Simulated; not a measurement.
LaSb, DFT, PBE, all-electron PAW with datasets made for the crystal, scalar-relativistic, run on 1 thread of Arm Neoverse V2 on a shared host.

The cell is COD entry 1537613, as deposited and not checked against the literature; nothing was relaxed. The listed cell was then made from it by scaling, straining or moving an atom.

Command: `dft run input.yaml --threads 1 --pin off --max-ram 2048MiB --backend cpu --events-out ev --progress --plain --runs-dir out`

```yaml
crystal:
  lattice:
    - [0.0, 3.245, 3.245]
    - [3.245, 0.0, 3.245]
    - [3.245, 3.245, 0.0]
  atoms:
    - { symbol: La, position: [0.0, 0.0, 0.0] }
    - { symbol: Sb, position: [0.469183359, 0.530816641, 0.530816641] }
kpoints:
  mp_grid: { grid: [10, 10, 10] }
scf:
  occupations: { method: fermi_dirac, width: 0.05 }
hamiltonian:
  xc: pbe
  pseudopotentials: { kind: all_electron, datasets: crystal }
output:
  forces: true
  stress: true
  eigenvalues: true
  efg: { contact_densities: true }
```

Question: How large is the problem that the program sets up?

Answer: 102 irreducible k-points, 645 plane waves at Γ, 17 bands.

Question: About how long does it take, and how much memory does it use?

Answer: 36 s of wall time for 8 SCF iterations, with a peak of 0.75 GiB. Times on shared machines scatter by tens of per cent.

Question: And the same cell and mesh by LAPW (all electrons), asked for forces, stress, eigenvalues, on the same hardware?

Answer: 52 s, peak memory 0.43 GiB.

Question: And the same cell and mesh by PAW (frozen-core files), asked for forces, stress, eigenvalues, efg, write_density, write_potential, elf, on the same hardware?

Answer: 21 s, peak memory 0.5 GiB.
